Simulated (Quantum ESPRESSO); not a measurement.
# AlP under changes of volume

One of the cells (20.246 Å³/atom); the others are scaled copies at fixed shape and fractional positions:

```xyz
2
Lattice="0.0000 2.7255 2.7255 2.7255 0.0000 2.7255 2.7255 2.7255 0.0000" Properties=species:S:1:pos:R:3 pbc="T T T"
P     4.0882    4.0882    4.0882
Al    0.0000    0.0000    0.0000
```

```yaml
Program: Quantum ESPRESSO 7.5
Functional: PBE
Dispersion: D3(BJ)
Potentials_or_basis: PseudoDojo 0.4.1 SR PBE standard
Cutoff: 599 eV
Density_cutoff: 2395 eV
k_mesh: 8 × 8 × 8
Occupations: fermi-dirac, width 0.05 eV
Spin: no spin polarisation
```

| volume (Å³/atom) | energy over the lowest point (meV/atom) | pressure (GPa) | gap on the mesh (eV) |
| --- | --- | --- | --- |
| 19.031 | ? | ? | ? |
| 19.436 | 10.79 | 4.2 | 1.48 |
| 19.841 | 2.90 | 2.1 | 1.53 |
| 20.246 | 0.00 | 0.2 | 1.57 |
| 20.651 | 1.61 | -1.5 | 1.60 |
| 21.056 | 7.28 | -3.0 | 1.64 |
| 21.461 | 16.63 | -4.4 | 1.68 |

Problem. What does the run at 19.031 Å³/atom give?

Solution. Energy over the lowest point 24.21 meV/atom; pressure 6.5 GPa; gap on the mesh 1.44 eV.

Worked out: A Birch-Murnaghan fit of order 3 (a polynomial in V^(-2/3)) to the other rows has its minimum at 20.30 Å³/atom with B0 = V·E''(V) = 88 GPa and B' = 4.1. It gives 24.21 meV/atom at 19.031 Å³/atom, against the run's 24.21, and -dE/dV = 6.5 GPa, against 6.5. A straight line through the other rows of the gap, of slope 1.96 eV per unit of ln V, extrapolates to 1.44 eV, against the run's 1.44.

Energies are extrapolated to zero smearing.

A mesh can miss the band edges.

Time and hardware: 7 timed runs behind this (PBE+D3(BJ) single point; inputs of 2 atoms) took 4.6 to 4.8 s of wall time each (median 4.7 s), on one thread of Arm Neoverse V1. Launch command: `OMP_NUM_THREADS=1 pw.x -in pw.in > pw.out`. The hosts were shared with other jobs.
